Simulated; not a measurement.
Space group Fm-3m (No. 225). a = 4.423 Å, b = 4.423 Å, c = 4.423 Å, α = 90.00°, β = 90.00°, γ = 90.00°
```csv
atom,site,symmetry,x,y,z
Ti,4a,m-3m,0.0000,0.0000,0.0000
H,8c,-43m,0.2500,0.7500,0.7500
```

Equation of state of this TiH$_{2}$ structure (not necessarily the ground state), with shape and atoms relaxed at each volume where symmetry leaves them free. It has no gap at any of these volumes. Level of theory: DFT PBE, scalar-relativistic, plane waves, PAW.

Settings: cutoff 420 eV, Γ-centred mesh 16×16×16 on the computed 3-atom cell, Gaussian smearing of 0.10 eV; no spin polarisation.

| V (Å³/atom) | E − E(largest V) (meV/atom) | P (GPa) |
| --- | --- | --- |
| 6.344 | 28.66 | 23.12 |
| 6.560 | 2.46 | 15.97 |
| 6.777 | -14.79 | 9.83 |
| 6.993 | -24.34 | 4.54 |
| 7.209 | -27.26 | -0.01 |
| 7.426 | -24.48 | -3.93 |
| 7.642 | -16.78 | -7.31 |
| 7.930 | 0.00 | -11.11 |

Fit a third-order Birch–Murnaghan equation to E(V).

V0 = 7.21 Å³/atom, B0 = 141 GPa, B0' = 3.9.

Wall time of the runs with 3 atoms in the input, where recorded: PBE single point (7 runs), 2.1 to 2.9 s each; PBE cell relaxation, 11 s. They ran on one thread of Arm Neoverse V1. This isn't a like-for-like benchmark. The hosts were shared, and the program was a development build.
